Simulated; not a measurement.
## Property card for HfOs

Level of theory: DFT PBE, scalar-relativistic, plane waves, PAW.

Cutoff 420 eV; k points 14×14×14 on the computed 2-atom cell (Γ-centred); Gaussian smearing, width 0.10 eV; no spin polarisation.

The structure is relaxed at this level of theory with its symmetry kept. Whether it is the stable form of this composition wasn't checked.

```cif
data_structure
_symmetry_space_group_name_H-M 'P 1'
_symmetry_Int_Tables_number 1
_cell_length_a 3.2606
_cell_length_b 3.2606
_cell_length_c 3.2606
_cell_angle_alpha 90.000
_cell_angle_beta 90.000
_cell_angle_gamma 90.000
_cell_volume 34.67
loop_
_atom_site_label
_atom_site_type_symbol
_atom_site_fract_x
_atom_site_fract_y
_atom_site_fract_z
_atom_site_occupancy
Hf1 Hf 0.00000 0.00000 0.00000 1
Os1 Os 0.50000 0.50000 0.50000 1
```

```
Space group                                                       : Pm-3m (No. 221)
Volume per atom                                                   : 17.33 Å³
Formation energy from the elements' standard states (uncorrected) : -0.660 eV/atom
Kohn–Sham band gap                                                : none (metal)
Density of states at the Fermi level                              : 0.30 states/eV per cell
Löwdin character within 0.5 eV of the Fermi level                 : Hf 5d 48 %, Os 5d 29 %, unprojected 16 %
Bulk modulus                                                      : 222 GPa
Its pressure derivative                                           : 4.2
Bader charges (e)                                                 : Hf (1 in the cell) 1.59, Os (1 in the cell) -1.59
```

Spin-orbit coupling is left out, which matters for the bands of heavy elements.

Time and hardware: 11 of the runs behind this (inputs of 2 atoms) took 9.8 to 91 s of wall time each (median 13 s), on one thread of Intel Xeon at 2.5 GHz (Skylake/Cascade Lake), where recorded. Among them: PBE single point (8 runs), 11 to 64 s each; PBE cell relaxation, 91 s. The times give a sense of scale, and aren't a controlled comparison. Some hosts were shared, and the program was a development build.
